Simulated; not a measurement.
# Calculated ¹³⁵Ba nuclear quadrupole resonance for BaZn₂Si₂O₇

Cell: a computed structure from the Materials Project (it need not be an observed phase), atoms as given.

Space group Cmcm (No. 63); a = 13.0847, b = 7.9984, c = 6.7117 Å.

```csv
site,Wyckoff,site symmetry,x,y,z
Ba,4c,m2m,0.5000,0.7288,0.2500
Zn,8e,2..,0.2758,0.0000,0.5000
Si,8g,..m,0.3813,0.7055,0.7500
O11,8g,..m,0.8068,0.9632,0.2500
O12,16h,1,0.6309,0.1895,0.4555
O16,4c,m2m,0.5000,0.6195,0.7500
```

One atom of each set is listed; the run and its k-mesh use a cell of 24 atoms with edges of 7.67, 7.67, 6.71 Å.

Method: Kohn–Sham DFT, PBE, plane waves and PAW, scalar-relativistic, 420 eV cutoff, Γ-centred 4×4×4 k-points, Fermi–Dirac smearing 0.02 eV.

¹³⁵Ba: I = 3/2, Q = 153.0 mb (year-2017 value). Static lattice, zero field.

(1) At which frequencies do the ¹³⁵Ba NQR lines lie?

(2) And for 137Ba (I = 3/2, Q = 236.0 mb) on Ba?

Results:

(1) For I = 3/2 there is one line, ν = (|C_Q|/2)(1 + η²/3)^½.

```tsv
site	atoms	V_zz (10²¹ V/m²)	C_Q (MHz)	η	line frequencies (MHz)
Ba	2	13.08	48.4	0.35	24.7
```

(2) C_Q scales with Q to 74.7 MHz, with lines at 38.1 MHz.

Without spin–orbit coupling (the program notes it for Ba) the gradients can shift by some per cent, and by up to a factor of two, as the program warns.

Hardware: 1 thread of Arm Neoverse V1 (aarch64; 8 cores open to the job, memory cap 2.5 GiB, no GPU), a shared host with a load of 0.9 a core. Wall time 1.8 min, CPU time 1.8 min, peak memory 1 GiB.
